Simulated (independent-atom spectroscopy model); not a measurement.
# X-ray fluorescence of Cs₂SiF₆

Material: Cs₂SiF₆, density 3.856 g/cm³ (from a cell in the Crystallography Open Database). Calculated with the Sherman equation for a thick sample under monochromatic light: primary fluorescence only, ideal detector. Only a fixed set of main lines is modelled (Kα, Kβ; from Sc Lℓ, Lη, Lα, Lβ1-4,6,15, Lγ1-3; from Gd Mα and Mβ, which are rough), and Siegbahn partners within 80 eV are merged at their weighted mean. Lines under 1 keV or 0.3 % are left out.

Input settings:

```yaml
task: "xrf"
elements: ["Cs", "Si", "F"]
counts: [2, 1, 6]
density: 3.856   # g/cm^3
photon_energy: 22.163   # keV
incidence_angle: 60   # deg
take_off_angle: 40   # deg
```

Conditions: 22.163 keV photons, incidence 60°, take-off 40° from the surface.

```
energy (keV)  assignment  relative intensity  depth (μm)
       3.795       Cs Lℓ                 2.8         4.3
       4.142       Cs Lη                 1.5         5.3
       4.285    Cs Lα1,2               100.0         5.8
       4.620      Cs Lβ1                71.9         7.0
       4.690    Cs Lβ3,4                52.8         7.3
       4.781      Cs Lβ6                 1.1         7.6
       4.935   Cs Lβ2,15                21.6         8.2
       5.281      Cs Lγ1                 6.3         3.9
       5.549    Cs Lγ2,3                 5.5         3.4
```

The depth is the 1/e sampling depth of each line in this geometry.

No peak is listed for Si, F: its lines are not excited, lie outside the range or fall under the cut.
